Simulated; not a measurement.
MnAu: the effect of starting spin order

The system is MnAu.

```
CELL_PARAMETERS angstrom
3.18872 0.00000 0.00000
0.00000 3.18872 0.00000
0.00000 0.00000 3.30986
ATOMIC_POSITIONS crystal
Au 0.00000 0.00000 0.00000
Mn 0.50000 0.50000 0.50000
```

The cell comes from a database or a generator and needn't be the stable form of this composition.

Alike in all runs:

```yaml
Program: an electronic-structure code
Task: single point
Functional: PBE
Potentials_or_basis: built-in PAW
Cutoff: "420 eV (not typed: the program's choice for these potentials)"
k_mesh: 8 × 8 × 8
Occupations: fermi-dirac, width 0.05 eV
```

Question: One run gave: energy over the lowest run 820.7 meV/atom; pressure -19.2 GPa; final net moment 0.00 μB; final largest site moment 0.00 μB. Which starting spin order did it use?
A. random
B. fm
C. spin off

Answer: C.

```csv
starting spin order,spin,starting moments,energy over the lowest run (meV/atom),pressure (GPa),final net moment (μB),final largest site moment (μB)
spin off,no spin polarisation,-,820.7,-19.2,0.00,0.00
fm,"collinear spin, ferromagnetic start","[0.0, 4.0] μB",0.0,-1.5,4.11,3.94
random,"collinear spin, random start","[0.0, 3.63] μB",0.0,-1.5,4.11,3.94
```

Timing: 3 timed runs behind this (PBE single point; inputs of 2 atoms) needed 1.4 to 4.9 s of wall time each, on 2 threads of Arm Neoverse V2. Launch command: `dft run input.yaml --threads 2 --pin off --max-ram 5632MiB --backend cpu --events-out ev --progress --plain --runs-dir out`. The hosts were shared, and the program was a development build.
